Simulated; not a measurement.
**NbRu: what symmetry allows forces and stress to be**

```
CELL_PARAMETERS angstrom
3.10482 0.12501 -0.18000
0.12501 3.10482 -0.18000
-0.20280 -0.20280 3.51006
ATOMIC_POSITIONS crystal
Nb 0.00707 0.99293 0.00000
Ru 0.49293 0.50707 0.50000
```

Theory: DFT PBE, scalar-relativistic, plane waves, PAW.

Plane waves to 420 eV, a k mesh through Γ of 12×12×10 on the computed 2-atom cell and Gaussian smearing (0.10 eV); no spin polarisation.

This distorted cell has space group C2, with 2 operations.

Problem. Without a calculation: in which directions can each atom feel a force?

Solution. A force must be left unchanged by every operation that keeps its atom in place, so it lies in the space that those operations leave fixed. Atoms that the group maps onto each other feel forces of one size.
```tsv
atom	site symmetry	operations at the site	equivalent to atom	allowed force (Cartesian)
Nb1	2	2	1	along (0.71, -0.71, 0.00)
Ru2	2	2	2	along (0.71, -0.71, 0.00)
```

That leaves 2 independent force components of 6, tied by 1 condition that the forces sum to zero, so 1 remains. A relaxation in this cell that keeps the symmetry moves the atoms in these directions alone.

Problem. And the stress tensor?

Solution. It must be invariant under the point group, which leaves 4 independent components: xx = yy, yz = xz.

Problem. Do the computed values obey this?

Solution. Yes. Forces (eV/Å):
```
Nb1 -0.142  0.142  0.000
Ru2  0.142 -0.142  0.000
```

Stress (GPa, compression positive, xx yy zz yz xz xy): -7.32 -7.32 -6.49 5.60 5.60 -2.25. The program imposes the same operations on density, forces and stress, so this confirms the analysis and is no independent test of the calculation.

Run time: the PBE single point behind this (2 atoms in its input) took 43 s of wall time on one thread (processor not recorded). The program was a development build.
